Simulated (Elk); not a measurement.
# HfN: equation of state with PBEsol

The system is HfN.

```
Hf N
1.0
     0.00000    2.45482    2.45482
     2.45482    0.00000    2.45482
     2.45482    2.45482    0.00000
Hf N
1 1
Direct
  0.00000 0.00000 0.00000
  0.25000 0.25000 0.25000
```

The cell comes from a database or a generator and needn't be the stable form of this composition.

| Quantity | Value |
| --- | --- |
| Program | Elk 11.2.3 (patched build) |
| Task | equation of state |
| Functional | PBEsol |
| Potentials or basis | APW+lo converged |
| rgkmax | 10 |
| k mesh | 9 × 9 × 9 |
| Occupations | fermi-dirac, width 0.05 eV |
| Spin | no spin polarisation |

| Property | Result |
| --- | --- |
| Equilibrium volume | 14.41 Å³/atom |
| Bulk modulus | 201 GPa |
| Pressure derivative of the bulk modulus | 4.1 |

Energy against volume, from the lowest point:
```csv
volume (Å³/atom),energy (meV/atom)
13.906,11.37
14.201,1.57
14.497,0.00
14.793,5.85
15.089,18.33
15.385,36.84
15.681,60.80
```

All runs of the series together: 37 min on 2 threads of Arm Neoverse V1 (shared host).

Spin-orbit coupling is left out, which matters for the levels of Hf.
